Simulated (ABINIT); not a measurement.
# Li2O (Fm-3m) in ABINIT: convergence with smearing width

Aim: find how far smearing width must go before the results for Li2O settle, at PBEsol. This setting moves, with any that are tied to it; all else stays.

Everything below comes from runs of ABINIT 10.8.3 (patched build). Logs are shortened: lines on timing, memory, paths and dates and some standing lists are left out, and cuts for length are marked. The log counts tension as positive stress, the text compression.

## 1. Starting point

Symmetry: Fm-3m, No. 225, cubic system. Conventional cell: a = 4.654 Å, b = 4.654 Å, c = 4.654 Å, α = 90.00°, β = 90.00°, γ = 90.00°. O (site symmetry m-3m) has 8 Li at 2.02 Å as nearest neighbours. Li (site symmetry -43m) has 4 O at 2.02 Å as nearest neighbours.

The cell comes from a database or a generator and needn't be the stable form of this composition.

## 2. With smearing width 0.272 eV

Input file run.abi:

```
# Pseudopotentials
pp_dirpath "./"
pseudos "O.GGA_PBE-JTH.xml, Li.GGA_PBE-JTH.xml"

# Structure
acell 6.2184632232 6.2184632232 6.2184632232
rprim
     0.0000000000     0.7071067812     0.7071067812
     0.7071067812     0.0000000000     0.7071067812
     0.7071067812     0.7071067812     0.0000000000
ntypat 2
znucl 8 3
natom 3
typat 1 2 2
xred
     0.0000000000     0.0000000000     0.0000000000
     0.2500000000     0.2500000000     0.2500000000
     0.7500000000     0.7500000000     0.7500000000

# Plane-wave basis
ecut 23.0
pawecutdg 45.0
pawxcdev 0

# k points
kptopt 1
ngkpt 10 10 10
nshiftk 1
shiftk 0.0 0.0 0.0

# Exchange and correlation
ixc -116133

# Bands and occupations
nband 10
occopt 3
tsmear 0.272 eV

# SCF cycle
nstep 100
tolvrs 1.0e-9

# Output
iomode 3
prtwf 0
prtden 0
prteig 0
prtebands 0
```

Potentials or basis: JTH PAW PBE v2.0.

Launch:

```console
$ abinit run.abi > log 2>&1
```

run.abo:

```text
.Version 10.8.3 of ABINIT
 Symmetries : space group Fm -3 m (#225); Bravais cF (face-center cubic)
================================================================================
 Values of the parameters that define the memory need of the present run
     intxc =       0    ionmov =       0      iscf =      17    lmnmax =       9
     lnmax =       5     mgfft =      30  mpssoang =       2    mqgrid =    3001
     natom =       3  nloc_mem =       2    nspden =       1   nspinor =       1
    nsppol =       1      nsym =      48    n1xccc =       1    ntypat =       2
    occopt =       3   xclevel =       2
       mpw =         914          nfft =       27000          nkpt =          47
 PAW method is used; the additional fine FFT grid is defined by:
   mgfftf=        40    nfftf =     64000
================================================================================
================================================================================

--------------------------------------------------------------------------------
------------- Echo of variables that govern the present computation ------------
--------------------------------------------------------------------------------
 -outvars: echo values of preprocessed input variables --------
            acell      6.2184632232E+00  6.2184632232E+00  6.2184632232E+00 Bohr
              amu      1.59994000E+01  6.94100000E+00
             ecut      2.30000000E+01 Hartree
              ixc     -116133
         kptrlatt       10    0    0      0   10    0      0    0   10
          kptrlen      6.21846322E+01
            natom           3
            nband          10
            ngfft          30      30      30
          ngfftdg          40      40      40
             nkpt          47
            nstep         100
             nsym          48
           ntypat           2
           occopt           3
        pawecutdg      4.50000000E+01 Hartree
         pawxcdev           0
           prtden           0
        prtebands           0
           prteig           0
            prtwf           0
            rprim      0.0000000000E+00  7.0710678120E-01  7.0710678120E-01
                       7.0710678120E-01  0.0000000000E+00  7.0710678120E-01
                       7.0710678120E-01  7.0710678120E-01  0.0000000000E+00
          spgroup         225
           tolvrs      1.00000000E-09
           tsmear      9.99581563E-03 Hartree
            typat      1  2  2
           useylm           1
           xangst      0.0000000000E+00  0.0000000000E+00  0.0000000000E+00
                       1.1634271902E+00  1.1634271902E+00  1.1634271902E+00
                       3.4902815706E+00  3.4902815706E+00  3.4902815706E+00
            xcart      0.0000000000E+00  0.0000000000E+00  0.0000000000E+00
                       2.1985587569E+00  2.1985587569E+00  2.1985587569E+00
                       6.5956762707E+00  6.5956762707E+00  6.5956762707E+00
             xred      0.0000000000E+00  0.0000000000E+00  0.0000000000E+00
                       2.5000000000E-01  2.5000000000E-01  2.5000000000E-01
                       7.5000000000E-01  7.5000000000E-01  7.5000000000E-01
            znucl        8.00000    3.00000

================================================================================

[... 137 lines left out ...]
    2      1.16342719018483     1.16342719018483     1.16342719018483
    3      3.49028157055450     3.49028157055450     3.49028157055450

 cartesian forces (hartree/bohr) at end:
    1     -0.00000000000000     0.00000000000000    -0.00000000000000
    2      0.00000000000000     0.00000000000000     0.00000000000000
    3      0.00000000000000    -0.00000000000000     0.00000000000000
 frms,max,avg= 4.9071142E-31 9.5682186E-31   0.000E+00  0.000E+00  0.000E+00 h/b

 cartesian forces (eV/Angstrom) at end:
    1     -0.00000000000000     0.00000000000000    -0.00000000000000
    2      0.00000000000000     0.00000000000000     0.00000000000000
    3      0.00000000000000    -0.00000000000000     0.00000000000000
 frms,max,avg= 2.5233396E-29 4.9201758E-29   0.000E+00  0.000E+00  0.000E+00 e/A
 length scales=  6.218463223200  6.218463223200  6.218463223200 bohr
              =  3.290669022323  3.290669022323  3.290669022323 angstroms
 Fermi (or HOMO) energy (hartree) =   0.10301   Average Vxc (hartree)=  -0.35085
 Eigenvalues (hartree) for nkpt=  47  k points:
 kpt#   1, nband= 10, wtk=  0.00100, kpt=  0.0000  0.0000  0.0000 (reduced coord)
  -1.55265   -1.54061   -0.56017    0.00300    0.00300    0.00300    0.18602    0.43199
   0.43199    0.43199
      occupation numbers for kpt#   1
   2.00000    2.00000    2.00000    1.99991    1.99991    1.99991    0.00049    0.00000
   0.00000    0.00000
 prteigrs : prtvol=0 or 1, do not print more k-points.

--- !EnergyTerms
iteration_state     : {dtset: 1, }
comment             : Components of total free energy in Hartree
kinetic             :  1.08197004463279E+01
hartree             :  7.03579379895183E+00
xc                  : -4.24549792886179E+00
Ewald energy        : -1.84744399458297E+01
psp_core            :  1.13188205378110E+00
local_psp           : -2.03977189531797E+01
PAW spherical_terms : -7.01054972898140E+00
internal            : -3.11408302577918E+01
'-kT*entropy'       : -4.69335695116708E-06
total_energy        : -3.11408349511487E+01
total_energy_eV     : -8.47385287878053E+02
...

--- !EnergyTermsDC
iteration_state     : {dtset: 1, }
comment             : '"Double-counting" decomposition of free energy'
band_energy         : -7.54019118158205E+00
Ewald energy        : -1.84744399458297E+01
psp_core            :  1.13188205378110E+00
xc_dc               : -5.74618317190505E+00
PAW spherical_terms : -5.11900657775613E-01
internal            : -3.11408329033113E+01
'-kT*entropy'       : -4.69335695116708E-06
total_energy_dc     : -3.11408375966683E+01
total_energy_dc_eV  : -8.47385359866307E+02
...

--- !EnergyTermsWithPAWCore
iteration_state     : {dtset: 1, }
comment             : 'Components of total free energy, including PAW core contributions'
Total energy        : -9.00627456609897E+01
Total energy DC     : -9.00627483065093E+01
Total energy (eV)   : -2.45073215855474E+03
Total energy DC (eV): -2.45073223054300E+03
...

 Cartesian components of stress tensor (hartree/bohr^3)
  sigma(1 1)=  1.35124335E-04  sigma(3 2)=  0.00000000E+00
  sigma(2 2)=  1.35124335E-04  sigma(3 1)=  0.00000000E+00
  sigma(3 3)=  1.35124335E-04  sigma(2 1)=  0.00000000E+00

-Cartesian components of stress tensor (GPa)         [Pressure= -3.9755E+00 GPa]
- sigma(1 1)=  3.97549519E+00  sigma(3 2)=  0.00000000E+00
- sigma(2 2)=  3.97549519E+00  sigma(3 1)=  0.00000000E+00
- sigma(3 3)=  3.97549519E+00  sigma(2 1)=  0.00000000E+00

== END DATASET(S) ==============================================================
================================================================================

 -outvars: echo values of variables after computation  --------
            acell      6.2184632232E+00  6.2184632232E+00  6.2184632232E+00 Bohr
           etotal     -3.1140837597E+01
            fcart     -4.1860956405E-31  5.3821229664E-31 -5.3821229664E-31
                       5.9801366293E-32  4.1860956405E-31  4.1860956405E-31
                       3.5880819776E-31 -9.5682186069E-31  1.1960273259E-31
            rprim      0.0000000000E+00  7.0710678120E-01  7.0710678120E-01
                       7.0710678120E-01  0.0000000000E+00  7.0710678120E-01
                       7.0710678120E-01  7.0710678120E-01  0.0000000000E+00
           strten      1.3512433514E-04  1.3512433514E-04  1.3512433514E-04
                       0.0000000000E+00  0.0000000000E+00  0.0000000000E+00
           xangst      0.0000000000E+00  0.0000000000E+00  0.0000000000E+00
                       1.1634271902E+00  1.1634271902E+00  1.1634271902E+00
                       3.4902815706E+00  3.4902815706E+00  3.4902815706E+00
             xred      0.0000000000E+00  0.0000000000E+00  0.0000000000E+00
                       2.5000000000E-01  2.5000000000E-01  2.5000000000E-01
                       7.5000000000E-01  7.5000000000E-01  7.5000000000E-01
 Calculation completed.
```

It took 23 s on 1 thread of Arm Neoverse V1, shared host; peak memory 0.1 GiB.

Results:

| Quantity | Value |
| --- | --- |
| Free energy | -847.3854 eV |
| Pressure | -4.0 GPa |
| Band gap on the k mesh | 4.78 eV, indirect (least direct gap 4.98 eV) |
| Valence electrons inside the program's atomic spheres | O 4.51; Li 2.13 |

## 3. With smearing width 0.2 eV

run.abi, as its differences from that of step 2:

```diff
@@ -36,3 +36,3 @@
 occopt 3
-tsmear 0.272 eV
+tsmear 0.2 eV
```

Potentials or basis: JTH PAW PBE v2.0.

Launch:

```console
$ abinit run.abi > log 2>&1
```

It took 23 s on 1 thread of Arm Neoverse V1, shared host; peak memory 0.1 GiB.

The run converged. Its results:

| Item | Value |
| --- | --- |
| Free energy | -847.3853 eV |
| Pressure | -4.0 GPa |
| Band gap on the k mesh | 4.78 eV, indirect (least direct gap 4.98 eV) |
| Valence electrons inside the program's atomic spheres | O 4.51; Li 2.13 |

## 4. With smearing width 0.136 eV

run.abi, as its differences from that of step 3:

```diff
@@ -36,3 +36,3 @@
 occopt 3
-tsmear 0.2 eV
+tsmear 0.136 eV
```

Launch:

```console
$ abinit run.abi > log 2>&1
```

Wall time 23 s (1 thread of Arm Neoverse V1, shared host); peak memory 0.1 GiB.

The run converged. Its results:

```yaml
Free_energy: -847.3853 eV
Pressure: -4.0 GPa
Band_gap_on_the_k_mesh: 4.78 eV, indirect (least direct gap 4.98 eV)
Valence_electrons_inside_the_program's_atomic_spheres: O 4.51; Li 2.13
```

## 5. With smearing width 0.1 eV

run.abi, as its differences from that of step 4:

```diff
@@ -36,3 +36,3 @@
 occopt 3
-tsmear 0.136 eV
+tsmear 0.1 eV
```

Launch:

```console
$ abinit run.abi > log 2>&1
```

It took 23 s on 1 thread of Arm Neoverse V1, shared host; peak memory 0.1 GiB.

The run converged. Its results:

```
Free energy                                           : -847.3853 eV
Pressure                                              : -4.0 GPa
Band gap on the k mesh                                : 4.78 eV, indirect (least direct gap 4.98 eV)
Valence electrons inside the program's atomic spheres : O 4.51; Li 2.13
```

## 6. With smearing width 0.05 eV

run.abi, as its differences from that of step 5:

```diff
@@ -36,3 +36,3 @@
 occopt 3
-tsmear 0.1 eV
+tsmear 0.05 eV
```

Potentials or basis: JTH PAW PBE v2.0.

Launch:

```console
$ abinit run.abi > log 2>&1
```

Wall time 23 s (1 thread of Arm Neoverse V1, shared host); peak memory 0.1 GiB.

Results (log left out):

- Free energy: -847.3853 eV
- Pressure: -4.0 GPa
- Band gap on the k mesh: 4.78 eV, indirect (least direct gap 4.98 eV)
- Valence electrons inside the program's atomic spheres: O 4.51; Li 2.13

## 7. With smearing width 0.025 eV

run.abi, as its differences from that of step 6:

```diff
@@ -36,3 +36,3 @@
 occopt 3
-tsmear 0.05 eV
+tsmear 0.025 eV
```

Launch:

```console
$ abinit run.abi > log 2>&1
```

Run time: 23 s. Hardware: 1 thread of Arm Neoverse V1, shared host; peak memory 0.1 GiB.

Results (log left out):

- Free energy: -847.3853 eV
- Pressure: -4.0 GPa
- Band gap on the k mesh: 4.78 eV, indirect (least direct gap 4.98 eV)
- Valence electrons inside the program's atomic spheres: O 4.51; Li 2.13

## 8. With smearing width 0.01 eV

run.abi, as its differences from that of step 7:

```diff
@@ -36,3 +36,3 @@
 occopt 3
-tsmear 0.025 eV
+tsmear 0.01 eV
```

Launch:

```console
$ abinit run.abi > log 2>&1
```

Run time: 23 s. Hardware: 1 thread of Arm Neoverse V1, shared host; peak memory 0.1 GiB.

The run converged. Its results:

```yaml
Free_energy: -847.3853 eV
Pressure: -4.0 GPa
Band_gap_on_the_k_mesh: 4.78 eV, indirect (least direct gap 4.98 eV)
Valence_electrons_inside_the_program's_atomic_spheres: O 4.51; Li 2.13
```

## 9. Summary

```tsv
smearing width	energy less the tightest run, at zero smearing (meV/atom)	SCF cycles	CPU time (s)	peak memory (GiB)
0.272 eV	0.02	11	23	0.1
0.2 eV	0.00	11	23	0.1
0.136 eV	0.00	11	23	0.1
0.1 eV	0.00	11	23	0.1
0.05 eV	0.00	11	23	0.1
0.025 eV	0.00	11	23	0.1
0.01 eV	0.00	11	23	0.1
```

Against the tightest run, the energy stays within 1 meV/atom from 0.272 eV on. The tightest run that finished is the yardstick and may itself not be fully converged.

Caveats: the PAW data sets were made with another functional, which shifts forces and pressure a little.
